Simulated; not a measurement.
A plane-wave DFT run (scalar-relativistic PAW potentials unless the input names others): input and command.

```yaml
crystal:
  lattice:
    - [1.6066149715, 0.9275795863, 6.1046475838]
    - [-1.6066149715, 0.9275795863, 6.1046475838]
    - [0.0, -1.8551591726, 6.1046475838]
  atoms:
    - { symbol: K, position: [0.0, 0.0, 0.0] }
    - { symbol: Sc, position: [0.5, 0.5, 0.5] }
    - { symbol: O, position: [0.7740258293, 0.7740258293, 0.7740258293] }
    - { symbol: O, position: [0.2259741707, 0.2259741707, 0.2259741707] }
basis:
  ecutwfc: 500
kpoints:
  mp_grid: { grid: [9, 9, 9] }
hamiltonian:
  xc: r2scan
scf:
  max_iter: 80
output:
  forces: true
  eigenvalues: true
  stress: true
```

```bash
dft run input.yaml --threads 1 --pin off --max-ram 2560MiB --backend cpu --events-out ev --progress --plain --runs-dir out
```

Q: Will this input run?

A: The program refuses it, because of no occupation method (scf.occupations: {"method": "gaussian", "width": 0.02} → not typed). With the sound run's settings it is accepted.

Abridged log:
```
Error: YAML parse error: `scf.occupations.method` is required: fixed only where the cell keeps a band gap throughout the run, explicit beside scf.occupations.values (under evaluate: without them), else a smearing such as fermi_dirac (scf.occupations.width is optional; its entry in the input reference gives the default)
```